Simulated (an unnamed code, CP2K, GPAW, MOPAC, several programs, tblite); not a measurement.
## Many methods on one cell: BPO4 (I-4)

A 6-atom cell of BPO4 started from a crystallographic database, relaxed with r2SCAN in the unnamed code, was computed with several methods. The symmetry is I-4 (No. 82, tetragonal); conventional cell a = 4.352 Å, c = 6.658 Å, 10.51 Å³ an atom. B has 4 O at 1.46 Å; P has 4 O at 1.53 Å; O has 1 B at 1.46 Å and 1 P at 1.53 Å. (Simulation; spin polarisation is off.)

```cif
data_structure
_symmetry_space_group_name_H-M 'I-4'
_symmetry_Int_Tables_number 82
_cell_length_a 4.3517
_cell_length_b 4.3517
_cell_length_c 6.6579
_cell_angle_alpha 90.000
_cell_angle_beta 90.000
_cell_angle_gamma 90.000
_cell_volume 126.08
loop_
_atom_site_label
_atom_site_type_symbol
_atom_site_symmetry_multiplicity
_atom_site_Wyckoff_symbol
_atom_site_fract_x
_atom_site_fract_y
_atom_site_fract_z
_atom_site_occupancy
B1 B 2 c 0.00000 0.50000 0.25000 1
P1 P 2 a 0.00000 0.00000 0.00000 1
O1 O 8 g 0.13877 0.25865 0.12687 1
```

Gaps and times are for a single point on this cell; volume and bulk modulus come from each method's own relaxation or energy curve at fixed shape, which is too stiff where a cell has free coordinates or axes. Times are rough, from shared hosts (Arm Neoverse V2), and each method has its own mesh and cell size. A double dagger marks a value from a curve with shape and coordinates held. PM6 (MOPAC), PM7 (MOPAC), GFN1-xTB (tblite), GFN2-xTB (tblite) treat a cluster of cells at its zone centre, which samples few k points: where these miss a band edge, the gap comes out too large for that reason alone. Gaps from k meshes are read at a limited set of points (mesh, symmetry points, PBE's band edges), so each method's own least gap may be somewhat smaller. xTB and the PM methods were fitted mostly to molecules, and can miss a solid's gap by electronvolts. Minimal bases can be far off for gaps. GLLB-SC's gap includes the derivative discontinuity. d marks a direct gap, i an indirect one (no mark: not told apart), a dash a value that wasn't computed or didn't pass its checks.

```
                              method              kind  gap (eV)  own volume (Å³/atom)  bulk modulus (GPa)  atoms computed  processor time
light PBE (260 eV and a coarse mesh)  light plane-wave    7.41 i                     –                   –               6           1.5 s
                   GFN1-xTB (tblite)     tight binding     11.32                10.91‡                212‡              96               –
                         PM6 (MOPAC)    semi-empirical     11.67                     –                   –              96               –
                         PM7 (MOPAC)    semi-empirical      8.69                10.84‡                226‡              96               –
                   GFN2-xTB (tblite)     tight binding      9.72                10.70‡                199‡              96               –
                      PBE/SZV (CP2K)       small basis    7.90 i                     –                   –               6               –
                                 PBE         semilocal    7.56 i                 10.99                200‡               6            12 s
                     PBE/DZVP (CP2K)       small basis    7.85 i                10.88‡                196‡               6               –
                              r2SCAN         semilocal    8.26 i                 10.51                225‡               6            29 s
                      GLLB-SC (GPAW)   model potential     11.43                     –                   –               6               –
```

Against r2SCAN (8.26 eV) and with closed or daggered gaps left aside, the nearest gap at the points sampled is that of PBE/SZV (CP2K) (-0.36 eV) and the farthest that of PM6 (MOPAC) (+3.41 eV). r2SCAN is only a yardstick of convenience: semilocal gaps usually lie below measured ones, which GLLB-SC and hybrids aim to mend.

Volumes against r2SCAN's: PBE +4.6 %.
